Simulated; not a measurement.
# In2O3: Y on an In site

Computed with a plane-wave PAW code (scalar-relativistic, PAW set soft_2): PBE, no spin polarisation, 420 eV cutoff, k-mesh 2×2×2 shifted by half a step.

The relaxed host crystal (Kohn–Sham gap 0.96 eV):

```yaml
crystal:
  lattice:
    - [2.78762, 1.60943, 4.91903]
    - [-2.78762, 1.60943, 4.91903]
    - [0.00000, -3.21886, 4.91903]
  atoms:
    - { symbol: In, position: [0.64280, 0.64280, 0.64280] }
    - { symbol: In, position: [0.85720, 0.85720, 0.85720] }
    - { symbol: In, position: [0.35720, 0.35720, 0.35720] }
    - { symbol: In, position: [0.14280, 0.14280, 0.14280] }
    - { symbol: O, position: [0.04657, 0.75000, 0.45343] }
    - { symbol: O, position: [0.75000, 0.45343, 0.04657] }
    - { symbol: O, position: [0.45343, 0.04657, 0.75000] }
    - { symbol: O, position: [0.95343, 0.25000, 0.54657] }
    - { symbol: O, position: [0.54657, 0.95343, 0.25000] }
    - { symbol: O, position: [0.25000, 0.54657, 0.95343] }
```

Supercell of 40 atoms, rows of the matrix [[-1,1,1],[1,-1,1],[1,1,-1]] times the cell vectors; Y on an In site at (0.643, 0.643, 0.643) in fractions of the cell above. Atoms are relaxed at the host's cell.

Distances from the Y atom (Å), by shell of the perfect crystal:

| shell | perfect crystal | relaxed, charge 0 |
| --- | --- | --- |
| 3 O | 2.16 | 2.20 |
| 3 O | 2.29 | 2.34 |
| 1 In | 3.16 | 3.22 |
| 3 In | 3.30 | 3.33 |

| charge | gap of the cell on the mesh (eV) | carriers |
| --- | --- | --- |
| 0 | 2.55 | none in the bands |

On this mesh the host's own supercell has a gap of 2.39 eV.

Formation energy of the neutral defect: -4.82 eV, taking atoms from and to the elements' standard states (no corrections for gases), so it belongs to those chemical potentials alone.

A negative value doesn't mean that the atoms enter by themselves: with the elements as reservoirs, compounds of them would form first.

Caveats: semilocal functionals make gaps too small, which shifts levels too; small supercell, so energies and levels can be off by tenths of an eV; the atoms kept the symmetry of the start, so a distorted state could lie lower.

Yttrium replaces indium as an isovalent trivalent cation, which explains why the neutral cell has no carriers in the bands: the substitution by itself supplies neither electrons nor holes. The main structural effect is size. Y³⁺ is larger than In³⁺, so both oxygen shells move outward, from 2.16 to 2.20 Å and from 2.29 to 2.34 Å, and the listed indium neighbours move away too.

The strongly negative formation energy mainly reflects yttrium's greater affinity for oxygen compared with indium, not an unusually favourable site in this host.

The host gap of 0.96 eV and the mesh gap of 2.39 eV differ because the shifted mesh misses the zone centre, where the dispersive In 5s-derived conduction band has its minimum. The increase to 2.55 eV with yttrium probably comes from diluting these In 5s states, as the empty Y 4d states lie higher, but it doesn't establish the same widening at the true band edge. Solubility would have to be judged against yttrium oxide.

Run times: 4 of the runs behind this (inputs of 10 to 40 atoms) needed 2.6 to 34 s of wall time each, on 8 threads of Arm Neoverse V1. Among them: PBE single point (40 atoms), 2.6 s; PBE cell relaxation (10 atoms), 20 s; PBE relaxation (40 atoms), 34 s. Launch command: `dft run input.yaml --threads 8 --pin off --max-ram 16384MiB --backend cpu --events-out ev --progress --plain --runs-dir out`. The times give a sense of scale, and aren't a controlled comparison. The machines were shared, and the program was a development build.
